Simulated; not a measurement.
# InHg: one input, then a changed one

The cell is the one relaxed in the Materials Project (mp-20132), not relaxed further here; entries there can be hypothetical. The listed cell was then made from it by scaling, straining or moving an atom.

First run: DFT, r2SCAN, PAW with the program's default frozen-core files, scalar-relativistic.

Command: `dft run input.yaml --threads 1 --pin off --max-ram 2048MiB --backend cpu --events-out ev --progress --plain --runs-dir out` The run took about 54 s on 1 thread of a shared machine.

```yaml
crystal:
  lattice:
    - [1.8257935253, 1.0541223833, 4.4425969512]
    - [-1.8257935253, 1.0541223833, 4.4425969512]
    - [0.0, -2.1082447666, 4.4425969512]
  atoms:
    - { symbol: In, position: [0.5037515595, 0.5037515595, 0.5037515595] }
    - { symbol: Hg, position: [0.0, 0.0, 0.0] }
kpoints:
  mp_grid: { grid: [12, 12, 12] }
scf:
  occupations: { method: fermi_dirac, width: 0.05 }
hamiltonian:
  xc: r2scan
  pseudopotentials: { kind: paw }
output:
  forces: true
  stress: true
  eigenvalues: true
  efg: { contact_densities: true }
  write_density: true
  write_potential: true
  elf: true
  volumetric_format: npy
```

Result: converged; pressure 0.02 GPa; largest force 0.193 eV/Å; 7 SCF iterations.

Spin–orbit coupling is left out, though it moves levels of the heavy atoms by tenths of an eV or more.

A second input differs as follows:

```diff
@@ -11,4 +11,6 @@
 scf:
   occupations: { method: fermi_dirac, width: 0.05 }
+  mixing: { algorithm: broyden, beta: 1.0, ndim: 1, preconditioner: none }
+  max_iter: 50
 hamiltonian:
   xc: r2scan
@@ -19,7 +21,3 @@
   eigenvalues: true
   efg: { contact_densities: true }
-  write_density: true
-  write_potential: true
-  elf: true
-  volumetric_format: npy
```

Problem. Does the change harm the result?

Solution. Not here: the run converged; energy at zero smearing 0.0 meV/atom from the first run; pressure 0.02 GPa; largest force 0.193 eV/Å; 15 SCF iterations, so the odd setting did no harm in this case.
